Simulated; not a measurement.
Input of a run:

input.yaml

```yaml
crystal:
  lattice:
    - [3.63966418, 0.0, 0.0]
    - [-1.81983209, 3.1520416411, 0.0]
    - [0.0, 0.0, 6.05556247]
  atoms:
    - { symbol: Hf, position: [0.0, 0.0, 0.0] }
    - { symbol: S, position: [0.3333333333, 0.6666666667, 0.23604795] }
    - { symbol: S, position: [0.6666666667, 0.3333333333, 0.76395205] }
kpoints:
  mp_grid: { grid: [8, 8, 5] }
  band_path:
    path:
      - [0.0, 0.0, 0.0]
      - [0.5, 0.0, 0.0]
      - [0.3333333333, 0.3333333333, 0.0]
      - [0.0, 0.0, 0.0]
      - [0.0, 0.0, 0.5]
      - [0.5, 0.0, 0.5]
      - [0.3333333333, 0.3333333333, 0.5]
      - [0.0, 0.0, 0.5]
    npoints: 12
scf:
  occupations: { method: tetrahedron }
hamiltonian:
  xc: r2scan
  dispersion: d3bj
  pseudopotentials: { kind: all_electron, lapw: { basis_error: 0.001 } }
  hubbard:
    sites: [{ species: Hf, l: d, u_eff: 5 }]
    double_counting: fll
    projectors: atomic
output:
  forces: true
  stress: true
  eigenvalues: true
  fatbands: true
  dos: { projected: true, de: 0.1, e_range: [-10, 8] }
  populations: true
  hubbard: {}
```

Potentials or basis: all-electron LAPW, scalar-relativistic.

Command:

```console
$ dft run input.yaml --threads 2 --pin off --max-ram 6144MiB --backend cpu --events-out ev --progress --plain --runs-dir out
```

Task: Estimate the Loewdin charges.

Result: Hf +0.94; S -0.40 e.

Task: Estimate the band gap on the k mesh.

Result: 2.12 eV, indirect (least direct gap 2.81 eV).

Task: What does it give for the band gap along the path?

Result: 2.10 eV, indirect (least direct gap 2.80 eV).

Task: Estimate the pressure.

Result: 2.4 GPa.

States per cell in windows of 0.5 eV (zero at the valence-band top; states under -8 eV left out):
```csv
from (eV),total,Hf1 5d,S2 3p,S3 3p,Hf1 6s,S2 3s,S3 3s
-8.0,0.00,0.00,0.00,0.00,0.00,0.00,0.00
-7.5,0.00,0.00,0.00,0.00,0.00,0.00,0.00
-7.0,0.00,0.00,0.00,0.00,0.00,0.00,0.00
-6.5,0.00,0.00,0.00,0.00,0.00,0.00,0.00
-6.0,0.00,0.00,0.00,0.00,0.00,0.00,0.00
-5.5,0.00,0.00,0.00,0.00,0.00,0.00,0.00
-5.0,0.00,0.00,0.00,0.00,0.00,0.00,0.00
-4.5,0.66,0.10,0.22,0.22,0.10,0.01,0.01
-4.0,1.59,0.30,0.55,0.55,0.10,0.03,0.03
-3.5,2.44,0.63,0.83,0.83,0.03,0.03,0.03
-3.0,1.31,0.34,0.45,0.45,0.02,0.02,0.02
-2.5,1.66,0.28,0.63,0.63,0.01,0.04,0.04
-2.0,1.19,0.15,0.49,0.49,0.01,0.01,0.01
-1.5,1.60,0.12,0.71,0.71,0.01,0.01,0.01
-1.0,1.04,0.06,0.47,0.47,0.00,0.01,0.01
-0.5,0.50,0.02,0.24,0.24,0.00,0.00,0.00
0.0,0.01,0.00,0.00,0.00,0.00,0.00,0.00
0.5,0.00,0.00,0.00,0.00,0.00,0.00,0.00
1.0,0.00,0.00,0.00,0.00,0.00,0.00,0.00
1.5,0.00,0.00,0.00,0.00,0.00,0.00,0.00
2.0,0.25,0.19,0.02,0.02,0.01,0.00,0.00
2.5,1.09,0.87,0.07,0.07,0.02,0.01,0.01
3.0,0.89,0.73,0.05,0.05,0.01,0.00,0.00
3.5,0.65,0.51,0.05,0.05,0.01,0.00,0.00
4.0,1.21,0.94,0.09,0.09,0.01,0.00,0.00
4.5,1.92,1.52,0.10,0.10,0.09,0.01,0.01
5.0,0.70,0.37,0.10,0.10,0.01,0.02,0.02
5.5,1.62,0.85,0.25,0.25,0.00,0.03,0.03
6.0,0.78,0.37,0.10,0.10,0.01,0.02,0.02
6.5,0.93,0.34,0.10,0.10,0.03,0.04,0.04
7.0,0.34,0.05,0.02,0.02,0.05,0.01,0.01
7.5,0.90,0.10,0.05,0.05,0.13,0.03,0.03
```

Caveat: the program warned that the printed levels may be off, so bands, gaps and densities of states are rough; spin-orbit coupling is left out, which moves the levels of the heavy elements; with tetrahedron occupations forces and stress needn't match the slope of the energy; the dispersion damping was fitted for another functional or another form of the correction.

**What was measured.**

“Stress-Tuned Optical Transitions in Layered 1T-MX2 (M= Hf, Zr, Sn; X= S, Se) Crystals”, 2022, arxiv:2210.12074 quotes, for a bulk crystal of HfS2: band gap 1.96 eV (indirect).

A measured gap of HfS2 is 1.96 eV (indirect; quoted in “Stress-Tuned Optical Transitions in Layered 1T-MX2 (M= Hf, Zr, Sn; X= S, Se) Crystals”, 2022, arxiv:2210.12074); the calculated 2.10 eV misses it by +0.14 eV. Spin-orbit coupling on Hf is left out. The value is that of r2SCAN+D3(BJ)+U, without temperature or zero-point motion. The cell is a database's relaxed one, not the measured one, which moves gaps too.

Time and hardware: the run behind this (3 atoms in its input) took 39 s (wall time) on 2 threads of Arm Neoverse V1, with a peak memory of 0.54 GiB. The host was shared, so the time is rough. The program was a development build.
